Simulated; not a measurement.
Space group Pm-3m (No. 221). a = 4.614 Å, b = 4.614 Å, c = 4.614 Å, α = 90.00°, β = 90.00°, γ = 90.00°
```
atom site symmetry x y z
   Y    1a m-3m  0.0000  0.0000  0.0000
  In    3c    4/mm.m  0.0000  0.5000  0.5000
```

Equation of state of this YIn₃ structure (not necessarily the ground state), with shape and atoms relaxed at each volume where symmetry leaves them free. It has no gap at any of these volumes. Computed with DFT r2SCAN, scalar-relativistic, plane waves, PAW.

Settings: cutoff 500 eV, Γ-centred mesh 10×10×10 on the computed 4-atom cell, Gaussian smearing of 0.10 eV; no spin polarisation.

| V (Å³/atom) | E − E(largest V) (meV/atom) | P (GPa) |
| --- | --- | --- |
| 23.082 | 3.32 | 4.32 |
| 23.819 | -10.87 | 1.98 |
| 24.556 | -15.17 | 0.00 |
| 25.292 | -11.13 | -1.68 |
| 26.029 | 0.00 | -3.10 |

Problem. Fit a third-order Birch–Murnaghan equation to E(V).

Solution. V0 = 24.55 Å³/atom, B0 = 61 GPa, B0' = 4.5.

Cost: 5 runs of about 2.3 core-minutes in all, on AMD EPYC 7R43 (Zen 3) (shared hosts).